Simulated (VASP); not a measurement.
Here is a VASP 6.6.1 calculation.

POSCAR

```
WS2
1.0
    3.1554631172     -0.0000000000      0.0000000000
   -1.5777315586      2.7327112162      0.0000000000
    0.0000000000      0.0000000000     39.8750000000
  S               W
     8     4
Direct
     0.3333333300000021    0.6666666699999979    0.2316044630110179
     0.3333333300000021    0.6666666699999979    0.3106578453453793
     0.6666666699999979    0.3333333300000021    0.3842479482853370
     0.6666666699999979    0.3333333300000021    0.4632200961948085
     0.3333333300000021    0.6666666699999979    0.5367799038051917
     0.3333333300000021    0.6666666699999979    0.6157520517146629
     0.6666666699999979    0.3333333300000021    0.6893421546546209
     0.6666666699999979    0.3333333300000021    0.7683955369889823
     0.6666666699999979    0.3333333300000021    0.2711559727407579
     0.3333333300000021    0.6666666699999979    0.4237330110559721
     0.6666666699999979    0.3333333300000021    0.5762669889440278
     0.3333333300000021    0.6666666699999979    0.7288440272592422
```

The input INCAR.step1:

```
SYSTEM = WS2
ALGO = Normal
EDIFF = 1E-8
EDIFFG = -0.002
ENCUT = 600
GGA = PE
IBRION = 2
ISIF = 2
ISMEAR = 0
IVDW = 12
KPAR = 8
LASPH = .True.
LATTICE_CONSTRAINTS = .TRUE. .TRUE. .FALSE.
LCHARG = .False.
LREAL = .False.
LWAVE = .False.
NELM = 80
NSW = 40
PREC = Accurate
SIGMA = 0.03
```

File INCAR.step2:

```
SYSTEM = WS2
ALGO = Normal
EDIFF = 1E-8
ENCUT = 600
GGA = PE
IBRION = 6
ISIF = 2
ISMEAR = 0
IVDW = 12
KPAR = 8
LASPH = .True.
LATTICE_CONSTRAINTS = .TRUE. .TRUE. .FALSE.
LCHARG = .False.
LREAL = .False.
LWAVE = .False.
NELM = 80
NFREE = 2
NSW = 1
POTIM = 0.015
PREC = Accurate
SIGMA = 0.03
```

File KPOINTS:

```
k-points
0
Gamma
  12 12 1
  0 0 0
```

Potentials or basis: VASP PAW PBE potentials, release 64 (S, W_sv).

Run with:

```bash
$ cat potpaw_PBE.64/S/POTCAR potpaw_PBE.64/W_sv/POTCAR > POTCAR
$ cp INCAR.step1 INCAR
$ mpirun -np 8 vasp_std > vasp.out
$ cp CONTCAR POSCAR
$ cp INCAR.step2 INCAR
$ mpirun -np 8 vasp_std > vasp.out
```

Question: Predict the highest phonon frequency at Γ, LO-TO splitting left out.

Answer: 437 cm⁻¹.

Question: Estimate the dispersion energy per atom.

Answer: -0.402 eV.

Phonon frequencies in cm⁻¹ (negative: imaginary):
| q point | frequencies |
| --- | --- |
| (0.000, 0.000, 0.000) | 0 0 0 10 10 19 20 20 26 26 35 46 291 291 291 291 292 292 294 294 350 350 350 350 350 350 350 350 411 412 415 418 432 434 435 437 |

The run has no spin-orbit coupling, so splittings on W are missing.

Time and hardware: the PBE+D3(BJ) phonon run behind this needed 62 min of wall time on 8 MPI ranks of Intel Xeon 6975P-C (Granite Rapids). The host was shared with other jobs.
